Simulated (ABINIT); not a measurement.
TiS2:

```xyz
3
Lattice="3.4120 0.0000 0.0000 -1.7060 2.9549 0.0000 0.0000 0.0000 5.6950" Properties=species:S:1:pos:R:3 pbc="T T T"
Ti    0.0000    0.0000    0.0000
S     1.7060    0.9850    4.2713
S     0.0000    1.9699    1.4238
```

Base run:

* Program: ABINIT 10.8.3 (patched build)
* Functional: RPBE
* Potentials or basis: PseudoDojo NC SR PBE v0.5 stringent
* Cutoff: 1034 eV
* k mesh: 7 × 7 × 4
* Occupations: fermi-dirac, width 0.05 eV
* Spin: no spin polarisation

Its results: band gap on the k mesh none (metal or under the smearing width); pressure 2.9 GPa; largest force 0.101 eV/Å.

Problem. The run is repeated on the same cell with these changes: functional from RPBE to PBE; potentials or basis from PseudoDojo NC SR PBE v0.5 stringent to PseudoDojo NC SR PBE v0.4 stringent; cutoff from 1034 eV to 1143 eV. What comes out?

Solution. Band gap on the k mesh none (metal or under the smearing width); pressure 0.4 GPa; largest force 0.131 eV/Å.

Caveats: the potentials were made for another functional, which shifts forces and pressure (some runs).

Wall-clock times with 3 atoms in the input: RPBE single point, 80 s on one thread of Arm Neoverse V1; PBE single point, 1.9 min on one thread of Intel Xeon at 2.7 GHz. Launch command: `abinit run.abi > log 2>&1`. The times give a sense of scale, and aren't a controlled comparison. The hosts were shared, so the times are rough.
